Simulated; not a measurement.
**CaC2: energy along a strain**

CaC2, I4/mmm, a = 3.869 Å, c = 6.404 Å (as given, not relaxed at this level: 1.0 GPa, forces to 0.51 eV/Å). The structure is a Materials Project entry; whether it is the stable form wasn't checked. The program: PBE, PAW, 420 eV, Γ-centred 10×10×10 mesh on 3 atoms, Gaussian smearing 0.05 eV; no spin polarisation. Cell vectors (Å): -1.934 1.934 3.202; 1.934 -1.934 3.202; 1.934 1.934 -3.202. The cell is strained by x per cent times the pattern (0 0 0 0 0 1) in the order xx yy zz yz xz xy (engineering shears), with fractional coordinates held. y is the free energy over the start, V0 = 15.974 Å³/atom. Symmetry makes y even in x. Points with a strain past 8.5 % were computed too (2) and aren't used here.

| x (%) | y (meV/atom) |
| --- | --- |
| -5.00 | 5.19 |
| 0.00 | 0.00 |
| 1.25 | 0.33 |
| 2.50 | 1.30 |
| 3.75 | 2.91 |
| 6.25 | 8.13 |
| 7.50 | ? |

Problem. Fit y = c2 x² + c4 x⁴ to the other rows, get the stiffness along the pattern, and predict the missing energy.

Solution. Least squares on the rows shown. y = 0.2068 x² + 3.482×10⁻⁵ x⁴. The clamped-ion stiffness p·C·p = 2 × 2.068 eV × 160.2 / 15.974 Å³ = 41 GPa, which is C66 in these axes (second derivative at the start, which stands under stress). At x = 7.50 the fit asked for gives 11.74 meV/atom. The run gave 11.77 meV/atom, so the fit is 0.03 meV/atom too low, a small miss on the scale of the series.

Cost: 9 of the runs behind this (PBE single point; inputs of 3 atoms) took 4.7 to 9.6 s of wall time each (median 7.7 s), on one thread (processor not recorded). Launch command: `dft run input.yaml --threads 1 --pin off --max-ram 1228MiB --backend cpu --events-out ev --progress --plain --runs-dir out`. The program was a development build.
